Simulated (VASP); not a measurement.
## Native point defects of TiO2 (Anatase)

Aim: formation energies of the vacancies and antisites of TiO2 (Anatase), in the two limits of its composition. The start is a cell from a database of measured crystal structures.

Main program and level: VASP 6.6.1; PBE, no spin polarisation; plane waves and PAW (Ti, O), in the first sound run; inputs show where later runs differ.

The experiments to compare with:

“Preparation of hydrogen, fluorine and chlorine doped and co-doped titanium dioxide photocatalysts: a theoretical and experimental approach” (2021, pmc:7952686) quotes from earlier work for TiO2, anatase (single crystal, quoted from earlier work): lattice constant a (a = b, tetragonal cell) 3.782 Å [literature value quoted in the paper's theory part]; lattice constant c (c, tetragonal cell) 9.502 Å [literature value quoted in the paper's theory part].

For TiO2, anatase (commercial powder, mean particle diameter 126 nm, hand pressed, 300 K), “Part I: determination of a structure/property transformation mechanism responsible for changes in the point of zero change of anatase titania with decreasing particle size” (2024, pmc:11477903) gives, by UV-VIS-NIR reflection spectroscopy: band gap (indirect optical gap from reflection cut-off wavelength, 126 nm …) 3.293 eV [Gap from reflection cut-off wavelength, not a Tauc fit; hand-pressed powder; same powder …].

## 1. The host crystal

The structure is tetragonal, space group I4_1/amd (No. 141). Conventional cell: a = 3.784 Å, b = 3.784 Å, c = 9.515 Å, α = 90.00°, β = 90.00°, γ = 90.00°. Nearest to Ti lie 6 O at 1.93 to 1.98 Å. Nearest to O lie 3 Ti at 1.93 to 1.98 Å. Farther neighbours and most contacts between anions are not listed.

Structure file:

```
Ti O
1.0
    -1.89210    1.89210    4.75730
     1.89210   -1.89210    4.75730
     1.89210    1.89210   -4.75730
Ti O
2 4
Direct
  0.75000 0.25000 0.50000
  0.00000 0.00000 0.00000
  0.79190 0.79190 0.00000
  0.54190 0.04190 0.50000
  0.95810 0.45810 0.50000
  0.20810 0.20810 0.00000
```

## 2. The host at zero pressure

The later steps need the crystal at this functional's own lattice; a raised cutoff keeps the stress reliable while the cell changes.

INCAR

```
SYSTEM = TiO2
PREC = Accurate
ENCUT = 520
EDIFF = 1E-06
NELM = 120
ISMEAR = 0
SIGMA = 0.05
LREAL = .FALSE.
ALGO = Normal
GGA = PE
NBANDS = 22
LASPH = .TRUE.
LORBIT = 11
LWAVE = .FALSE.
LCHARG = .FALSE.
KPAR = 8
IBRION = 2
NSW = 40
ISIF = 3
EDIFFG = -0.02
POTIM = 0.4
```

POSCAR

```
TiO2
1.0
   -1.8921000000      1.8921000000      4.7573000000
    1.8921000000     -1.8921000000      4.7573000000
    1.8921000000      1.8921000000     -4.7573000000
Ti O
2 4
Direct
    0.7500000000      0.2500000000      0.5000000000
    0.0000000000      0.0000000000      0.0000000000
    0.7919000000      0.7919000000      0.0000000000
    0.5419000000      0.0419000000      0.5000000000
    0.9581000000      0.4581000000      0.5000000000
    0.2081000000      0.2081000000      0.0000000000
```

KPOINTS

```
Automatic mesh
0
Gamma
7 7 7
0 0 0
```

The projector-augmented-wave data sets are Ti and O (PBE family, release 64).

Command:

```sh
$ mpirun -np 8 vasp_std
```

What it wrote:

```text
[banner, memory and clock lines left out]
running    8 mpi-ranks, on    1 nodes
 distrk:  each k-point on    1 cores,    8 groups
 distr:  one band on    1 cores,    1 groups

 POSCAR found type information on POSCAR TiO
 POSCAR found :  2 types and       6 ions
|                                                                             |
|           W    W    AA    RRRRR   N    N  II  N    N   GGGG   !!!           |
|           W    W   A  A   R    R  NN   N  II  NN   N  G    G  !!!           |
|           W    W  A    A  R    R  N N  N  II  N N  N  G       !!!           |
|           W WW W  AAAAAA  RRRRR   N  N N  II  N  N N  G  GGG   !            |
|           WW  WW  A    A  R   R   N   NN  II  N   NN  G    G                |
|           W    W  A    A  R    R  N    N  II  N    N   GGGG   !!!           |
|                                                                             |
|     For optimal performance we recommend to set                             |
|       NCORE = 2 up to number-of-cores-per-socket                            |
|     NCORE specifies how many cores store one orbital (NPAR=cpu/NCORE).      |
|     This setting can greatly improve the performance of VASP for DFT.       |
|     The default, NCORE=1 might be grossly inefficient on modern             |
|     multi-core architectures or massively parallel machines. Do your        |
|     Unfortunately you need to use the default for GW and RPA                |
|     calculations (for HF NCORE is supported but not extensively tested      |
|     yet).                                                                   |
|                                                                             |

 LDA part: xc-table for (Slater+PW92), standard interpolation
 POSCAR, INCAR and KPOINTS ok, starting setup
 FFT: planning ... GRIDC
 FFT: planning ... GRID_SOFT
 FFT: planning ... GRID
 WAVECAR not read
 entering main loop
       N       E                     dE             d eps       ncg     rms          rms(c)
DAV:   1     0.373308632811E+03    0.37331E+03   -0.14298E+04  1760   0.143E+03
DAV:   2    -0.105279073196E+02   -0.38384E+03   -0.36680E+03  2330   0.345E+02
DAV:   3    -0.685863895910E+02   -0.58058E+02   -0.57095E+02  2302   0.166E+02
DAV:   4    -0.705844907147E+02   -0.19981E+01   -0.19960E+01  1950   0.353E+01
DAV:   5    -0.706530006199E+02   -0.68510E-01   -0.68491E-01  2378   0.638E+00    0.443E+01
DAV:   6    -0.539693575318E+02    0.16684E+02   -0.10330E+02  2598   0.692E+01    0.142E+01
DAV:   7    -0.534835799624E+02    0.48578E+00   -0.16589E+01  2434   0.344E+01    0.140E+01
DAV:   8    -0.532495447289E+02    0.23404E+00   -0.62002E+00  1918   0.229E+01    0.646E+00
DAV:   9    -0.529113973678E+02    0.33815E+00   -0.15968E+00  1880   0.125E+01    0.384E-01
DAV:  10    -0.529159682236E+02   -0.45709E-02   -0.60635E-02  2084   0.174E+00    0.394E-01
DAV:  11    -0.529275195369E+02   -0.11551E-01   -0.10641E-01  2076   0.216E+00    0.945E-01
DAV:  12    -0.529144820881E+02    0.13037E-01   -0.69407E-02  2604   0.219E+00    0.137E-01
DAV:  13    -0.529146193094E+02   -0.13722E-03   -0.29455E-03  1774   0.403E-01    0.479E-02
DAV:  14    -0.529146213440E+02   -0.20346E-05   -0.13959E-04  2374   0.102E-01    0.196E-02
DAV:  15    -0.529146152978E+02    0.60462E-05   -0.45002E-05  2236   0.541E-02    0.719E-03
DAV:  16    -0.529146151791E+02    0.11868E-06   -0.54098E-06  1760   0.213E-02
   1 F= -.52914615E+02 E0= -.52914615E+02  d E =-.529146E+02
 curvature:   0.00 expect dE= 0.000E+00 dE for cont linesearch  0.000E+00
 trial: gam= 0.00000 g(F)=  0.432E-02 g(S)=  0.251E+00 ort = 0.000E+00 (trialstep = 0.100E+01)
 search vector abs. value=  0.256E+00
 bond charge predicted
       N       E                     dE             d eps       ncg     rms          rms(c)
DAV:   1    -0.539413380322E+02   -0.10267E+01   -0.21090E+01  1760   0.352E+01    0.903E+00
DAV:   2    -0.534603771266E+02    0.48096E+00   -0.10701E+01  2658   0.255E+01    0.895E+00
DAV:   3    -0.529455386591E+02    0.51484E+00   -0.32490E+00  2424   0.159E+01    0.258E+00
DAV:   4    -0.529205254537E+02    0.25013E-01   -0.11681E-01  1852   0.238E+00    0.102E+00
DAV:   5    -0.529195377878E+02    0.98767E-03   -0.13098E-02  1934   0.873E-01    0.221E-01
DAV:   6    -0.529188455139E+02    0.69227E-03   -0.57424E-03  1972   0.490E-01    0.690E-02
DAV:   7    -0.529188151252E+02    0.30389E-04   -0.25942E-04  1784   0.137E-01    0.260E-02
DAV:   8    -0.529188095171E+02    0.56081E-05   -0.40040E-05  1892   0.390E-02    0.613E-03
DAV:   9    -0.529188097520E+02   -0.23491E-06   -0.39800E-06  1538   0.123E-02
   2 F= -.52918810E+02 E0= -.52918810E+02  d E =-.419457E-02
[... from here on, the cycles between the ionic steps are left out ...]
   3 F= -.52977105E+02 E0= -.52977105E+02  d E =-.624894E-01
   4 F= -.52977093E+02 E0= -.52977093E+02  d E =-.624777E-01
   5 F= -.52978295E+02 E0= -.52978295E+02  d E =-.120264E-02
   6 F= -.52978361E+02 E0= -.52978361E+02  d E =-.126804E-02
   7 F= -.52978367E+02 E0= -.52978367E+02  d E =-.127431E-02
   8 F= -.52978738E+02 E0= -.52978738E+02  d E =-.370531E-03
   9 F= -.52979025E+02 E0= -.52979025E+02  d E =-.657449E-03
  10 F= -.52979193E+02 E0= -.52979193E+02  d E =-.168069E-03
  11 F= -.52979582E+02 E0= -.52979582E+02  d E =-.557879E-03
 curvature:  -1.60 expect dE=-0.804E-03 dE for cont linesearch -0.151E-03
 ZBRENT: increasing intervall
 opt :   1.3868  next Energy=   -52.979840 (dE=-0.816E-03)
 bond charge predicted
       N       E                     dE             d eps       ncg     rms          rms(c)
DAV:   1    -0.529800817680E+02   -0.49946E-03   -0.52614E-01  1760   0.557E+00    0.270E-01
DAV:   2    -0.529801902675E+02   -0.10850E-03   -0.93496E-03  1954   0.789E-01    0.169E-01
DAV:   3    -0.529799090251E+02    0.28124E-03   -0.53357E-04  2444   0.211E-01    0.608E-02
DAV:   4    -0.529798457432E+02    0.63282E-04   -0.33862E-04  2180   0.150E-01    0.247E-02
DAV:   5    -0.529798422150E+02    0.35282E-05   -0.28168E-05  2030   0.457E-02    0.788E-03
DAV:   6    -0.529798430586E+02   -0.84362E-06   -0.38717E-06  1718   0.133E-02
  12 F= -.52979843E+02 E0= -.52979843E+02  d E =-.818450E-03
 curvature:  -2.73 expect dE=-0.181E-04 dE for cont linesearch -0.425E-05
 trial: gam= 0.00252 g(F)=  0.268E-06 g(S)=  0.635E-05 ort =-0.926E-04 (trialstep = 0.388E+00)
 search vector abs. value=  0.619E-05
 reached required accuracy - stopping structural energy minimisation
```

Elapsed: 2.7 min, on 8 MPI ranks of AMD EPYC 7R43, shared host; peak memory 2.4 GiB; 17 min of CPU time.

Lines that name or quote the potential files are left out of all logs, and their timing lines are given in words.

OUTCAR, selected parts (step 2):

```text
ion  position               nearest neighbor table
   1  0.750  0.250  0.500-   3 1.93   6 1.93   3 1.93   6 1.93   5 1.98   4 1.98   2 3.04   2 3.04
                             2 3.04   2 3.04
   2  0.000  0.000  0.000-   4 1.93   5 1.93   4 1.93   5 1.93   3 1.98   6 1.98   1 3.04   1 3.04
                             1 3.04   1 3.04
   3  0.792  0.792  0.000-   1 1.93   1 1.93   2 1.98
   4  0.542  0.042  0.500-   2 1.93   2 1.93   1 1.98
   5  0.958  0.458  0.500-   2 1.93   2 1.93   1 1.98
   6  0.208  0.208  0.000-   1 1.93   1 1.93   2 1.98

  LATTYP: Found a body centered tetragonal cell.
 ALAT       =     3.7842000000
 C/A-ratio  =     2.5142962846

 Subroutine GETGRP returns: Found 16 space group operations
 (whereof  8 operations were pure point group operations)

The static configuration has the point symmetry D_2d.
 The point group associated with its full space group is D_4h.

 Found     40 irreducible k-points:

   k-points           NKPTS =     40   k-points in BZ     NKDIM =     40   number of bands    NBANDS=     22

   dimension x,y,z NGX =    42 NGY =   42 NGZ =   42
   dimension x,y,z NGXF=    84 NGYF=   84 NGZF=   84

   ENCUT  =  520.0 eV  38.22 Ry    6.18 a.u.  10.15 10.15 10.15*2*pi/ulx,y,z

   NELECT =      32.0000    total number of electrons

 k-points in reciprocal lattice and weights: Automatic mesh
   0.00000000  0.00000000  0.00000000       0.003
   0.14285714  0.00000000  0.00000000       0.023
   0.28571429  0.00000000  0.00000000       0.023
   0.42857143 -0.00000000  0.00000000       0.023
   0.14285714  0.14285714  0.00000000       0.023
   0.28571429  0.14285714  0.00000000       0.047
   0.42857143  0.14285714  0.00000000       0.047
  -0.42857143  0.14285714  0.00000000       0.047
  -0.28571429  0.14285714  0.00000000       0.047
[...]
-0.42857143  0.42857143  0.42857143       0.012
  -0.42857143 -0.42857143  0.42857143       0.006

 average (electrostatic) potential at core
       1 -29.0500       2 -29.0500       3 -73.3193       4 -73.3193       5 -73.3193
       6 -73.3193

 E-fermi :   0.6533

 k-point     1 :       0.0000    0.0000    0.0000
  band No.  band energies     occupation
    ...
     12      -0.3585      2.00000
     13      -0.3585      2.00000
     14      -0.3315      2.00000
     15       0.0307      2.00000
     16       0.0307      2.00000
     17       2.3266      0.00000
     18       2.9633      0.00000
     19       4.0861      0.00000
     20       4.0861      0.00000
     21       4.1337      0.00000
    ...

 k-point     2 :       0.1429    0.0000    0.0000
  band No.  band energies     occupation
    ...
     12      -0.7592      2.00000
     13      -0.4657      2.00000
     14      -0.3093      2.00000
     15      -0.2517      2.00000
     16       0.0411      2.00000
     17       2.7478      0.00000
     18       3.0411      0.00000
     19       3.6327      0.00000
     20       3.8272      0.00000
     21       4.0290      0.00000
    ...

 k-point     3 :       0.2857    0.0000    0.0000
  band No.  band energies     occupation
    ...
     12      -1.2888      2.00000
     13      -0.9796      2.00000
     14      -0.3869      2.00000
     15      -0.3226      2.00000
     16      -0.0665      2.00000
     17       3.1456      0.00000
     18       3.4208      0.00000
     19       3.5200      0.00000
     20       3.6635      0.00000
     21       3.9715      0.00000
    ...

  Total        0.0090033      0.0090033     -0.0287364      0.0000000      0.0000000      0.0000000
  in kB        0.2037051      0.2037051     -0.6501783      0.0000000      0.0000000      0.0000000
  external PRESSURE =      -0.0809227 kB  Pullay stress =       0.0000000 kB

  energy-cutoff  :      520.00
  volume of cell :       70.81
      direct lattice vectors                 reciprocal lattice vectors
    -1.910420386  1.910420386  4.850571979     0.000000000  0.261722500  0.103080627
     1.910420386 -1.910420386  4.850571979     0.261722500  0.000000000  0.103080627
     1.910420386  1.910420386 -4.850571979     0.261722500  0.261722500  0.000000000

 POSITION                                       TOTAL-FORCE (eV/Angst)
 -----------------------------------------------------------------------------------
      0.00000      1.91042      2.42529         0.000000      0.000000      0.000000
      1.91042      1.91042      4.85057         0.000000      0.000000      0.000000
      0.00000      0.00000      7.69574         0.000000      0.000000      0.001317
      0.00000      1.91042      0.41988        -0.000000     -0.000000      0.001317
     -0.00000      1.91042      4.43069        -0.000000     -0.000000     -0.001317
      0.00000      0.00000      2.00540        -0.000000     -0.000000     -0.001317
 -----------------------------------------------------------------------------------
    total drift:                                0.000000     -0.000000     -0.000000

  FREE ENERGIE OF THE ION-ELECTRON SYSTEM (eV)
  ---------------------------------------------------
  free  energy   TOTEN  =       -52.9798430586 eV

  energy  without entropy=      -52.9798430586  energy(sigma->0) =      -52.97984306

 reached required accuracy - stopping structural energy minimisation

 total charge
# of ion       s       p       d       tot
------------------------------------------
    1        0.542   1.021   2.580   4.143
    2        0.542   1.021   2.580   4.143
    3        1.575   3.466   0.000   5.040
    4        1.575   3.466   0.000   5.040
    5        1.575   3.466   0.000   5.040
    6        1.575   3.466   0.000   5.040
--------------------------------------------------
tot          7.383  15.905   5.160  28.447

[... 3 further parts left out ...]
```

CONTCAR:

```
TiO2
   1.00000000000000
    -1.9104203858006050    1.9104203858006050    4.8505719792711028
     1.9104203858006050   -1.9104203858006050    4.8505719792711028
     1.9104203858006050    1.9104203858006050   -4.8505719792711028
  Ti              O
     2     4
Direct
     0.7500000000000000    0.2500000000000000    0.5000000000000000
     1.0000000000000000    1.0000000000000000    1.0000000000000000
     0.7932817342877070    0.7932817342877070    0.0000000000000000
     0.5432817342877070    0.0432817342877071    0.5000000000000000
     0.9567182657122930    0.4567182657122928    0.5000000000000000
     0.2067182657122929    0.2067182657122929    0.0000000000000000
```

This run has no spin polarisation, so a moment on Ti, if there is one, isn't seen. The gap is read on the k-mesh alone, so it is an upper bound where the band edges lie off the mesh. The data set Ti keeps the semicore shell frozen, which is cheaper and a little less accurate. The run keeps the 16 symmetry operations of its start, so it cannot find a distortion of lower symmetry.

Relaxation path:

```csv
step,energy less that of the first step (eV),largest force (eV/Å),pressure (GPa),volume (Å³)
1,0.0000,0.1672,8.48,68.13
2,-0.0042,0.3419,-7.05,72.98
3,-0.0625,0.1082,0.06,70.53
4,-0.0625,0.1032,0.24,70.48
5,-0.0637,0.0392,0.18,70.57
6,-0.0637,0.0101,0.10,70.61
7,-0.0638,0.0172,0.13,70.60
8,-0.0641,0.0228,-0.08,70.69
9,-0.0644,0.0334,-0.53,70.89
10,-0.0646,0.0295,-0.49,70.88
11,-0.0650,0.0201,-0.34,70.86
12,-0.0652,0.0013,-0.01,70.81
```

```csv
"conventional cell, symmetrised",before,after,change
a (Å),3.784,3.821,+1.0 %
b (Å),3.784,3.821,+1.0 %
c (Å),9.515,9.701,+2.0 %
volume (Å³/atom),11.35,11.80,+3.9 %
```

The atoms that moved most (Å, as changes of fractional coordinates times the final cell):

```csv
atom,dx,dy,dz,length
O6,0.000,0.000,-0.013,0.013
O5,0.000,0.000,-0.013,0.013
O4,0.000,0.000,0.013,0.013
O3,0.000,0.000,0.013,0.013
```

The relaxed structure:

```xyz
6
Lattice="-1.9104 1.9104 4.8506 1.9104 -1.9104 4.8506 1.9104 1.9104 -4.8506" Properties=species:S:1:pos:R:3 pbc="T T T"
Ti    0.0000    1.9104    2.4253
Ti    0.0000    0.0000    0.0000
O     0.0000    0.0000    7.6957
O     0.0000    1.9104    0.4199
O     0.0000    1.9104    4.4307
O     0.0000    0.0000    2.0054
```

Numbers from this step:

* electronic cycles: 83
* electrons: 32
* free energy (TOTEN): -52.9798 eV
* Fermi energy: 0.6533 eV
* labelled metallic, from the levels on this mesh: no
* gap on the k-mesh: 1.896 eV
* least direct gap on the k-mesh: 2.183 eV

The run ended after 12 ionic steps, 0.065 eV below its first step, once forces and stress met EDIFFG = -0.02.

(Continued in part 2 of 9.)

[Lines on the potential files, build, host, timing and source positions are cut from VASP's logs without a mark.]

[Logs are printed without paths, hosts, clocks, repeated set-up lines and the standing remarks that a program may print on its own settings, such as how far it seeks lower states.]

[Hosts, paths, dates, database ids (printed as entryN), source tags and the programs' standing remarks are cut or masked in the printed files.]

[In band tables of VASP the shares of atoms and orbitals are scaled to a sum of 1 inside the atoms' spheres.]

[Runs that stopped without an error message from VASP are left out.]
